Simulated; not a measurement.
## Perturbing CaZnSiH2O5

Base: a COD entry, its atoms then relaxed with PBE in this cell.

```
Ca Zn Si H O
1.0
     2.56550   -7.96400    0.00000
     2.56550    7.96400    0.00000
    -1.25562    0.00000    5.27461
Ca Zn Si H O
2 2 2 4 10
Direct
  0.91751 0.77395 0.13847
  0.77395 0.91751 0.63847
  0.74752 0.24734 0.99711
  0.24734 0.74752 0.49711
  0.64565 0.37037 0.51767
  0.37037 0.64565 0.01767
  0.06080 0.22731 0.21567
  0.22731 0.06080 0.71567
  0.30457 0.32970 0.39135
  0.32970 0.30457 0.89135
  0.78591 0.46898 0.81815
  0.46898 0.78591 0.31815
  0.64301 0.55367 0.44185
  0.55367 0.64301 0.94185
  0.09500 0.17947 0.35337
  0.17947 0.09500 0.85337
  0.84039 0.42485 0.34636
  0.42485 0.84039 0.84636
  0.03531 0.32129 0.95169
  0.32129 0.03531 0.45169
```

Atom numbers follow the list; atoms alike are taken as one site, whose name carries the number of the first.

The numbers come from a DFT calculation (PBE, plane waves and PAW, scalar-relativistic, 420 eV cutoff, Γ-centred 5×5×4 k-points, Fermi–Dirac smearing 0.02 eV).

Gradients in 10²¹ V/m²:

| site | atoms | V_zz base | η base | V_zz variant | η variant |
| --- | --- | --- | --- | --- | --- |
| Ca | 1, 2 | -1.66 | 0.82 | -1.89 | 0.67 |
| Zn | 3, 4 | -3.62 | 0.40 | -3.92 | 0.50 |
| Si | 5, 6 | -1.37 | 0.95 | 1.33 | 0.94 |
| H7 | 7, 8 | 2.92 | 0.13 | 2.87 | 0.13 |
| H9 | 9, 10 | 2.41 | 0.14 | 2.30 | 0.14 |
| O11 | 11, 12 | 5.87 | 0.73 | 5.82 | 0.73 |
| O13 | 13, 14 | 4.54 | 0.53 | 4.56 | 0.51 |
| O15 | 15, 16 | -11.55 | 0.82 | -11.14 | 0.86 |
| O17 | 17, 18 | -7.05 | 0.45 | -6.99 | 0.47 |
| O19 | 19, 20 | 4.70 | 0.54 | 4.37 | 0.58 |

**Question.** Which change was made?
A. volume scaled by 0.96, ions relaxed
B. volume scaled by 1.06, ions relaxed
C. atom 15 (O) moved by 0.05 Å along (0.050, 0.000, 0.000) Å
D. x compressed by 2 %, ions relaxed

**Answer.** D. The largest change of V_zz along a kept axis is on O15, from -11.55 to -11.14. In per cent, |V_zz| changes by +14 on Ca, +8 on Zn, -4 to -2 on H, -7 to 0 on O (all sites that start above 0.5, bar those whose gradient vanishes or changes sign or whose main axis turns by over 40°). Where |V_zz| stays above 0.1 and the axes keep their order, η moves most on Ca, from 0.82 to 0.67. On Si the largest principal value lies along another axis in the second run, so the two V_zz can't be compared directly.

The lattice is static: at room temperature water may turn and average the couplings of its hydrogen.

Timing: 5 timed runs behind this (inputs of 20 atoms) took 33 s to 2.3 min of wall time each (median 62 s), on 4 threads of Intel Xeon Platinum 8259CL (Skylake/Cascade Lake). Launch command: `dft run input.yaml --threads 4 --pin off --max-ram 8192MiB --backend cpu --events-out ev --progress --plain --runs-dir out`. The hosts were shared with other jobs. The program was a development build.
